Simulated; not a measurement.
A run of the program:

input.yaml

```yaml
crystal:
  lattice:
    - [4.6967320623, 0.0, 0.0]
    - [0.0, 4.27080391, 0.0]
    - [-2.0292980619, 0.0, 8.7693030101]
  atoms:
    - { symbol: Sb, position: [0.9500104, 0.75, 0.38302829] }
    - { symbol: Sb, position: [0.0499896, 0.25, 0.61697171] }
    - { symbol: Sb, position: [0.19960833, 0.75, 0.98052686] }
    - { symbol: Sb, position: [0.80039167, 0.25, 0.01947314] }
    - { symbol: Ca, position: [0.59071235, 0.75, 0.71221754] }
    - { symbol: Ca, position: [0.40928765, 0.25, 0.28778246] }
hamiltonian:
  xc: pbe
  pseudopotentials: { kind: paw }
  dispersion: d3bjatm
kpoints:
  mp_grid: { grid: [6, 6, 3] }
scf:
  occupations: { method: fermi_dirac, width: 0.05 }
output:
  forces: true
  stress: true
  eigenvalues: true
relax:
  f_tol: 0.01
  max_steps: 40
  cell: { stress_tol: 0.05 }
```

Potentials or basis: built-in PAW.

Command:

```sh
$ dft run input.yaml --threads 2 --pin off --max-ram 5632MiB --backend cpu --events-out ev --progress --plain --runs-dir out
```

Hardware: 2 threads of Arm Neoverse V1, with other jobs on the host.

Task: Estimate the wall time of this run.

Result: Wall time 110 s on 2 threads of Arm Neoverse V1 (shared host), peak memory 0.59 GiB. Counts: scf iterations 62, plane waves 3179, k points 40, bands 48, ion steps 9.
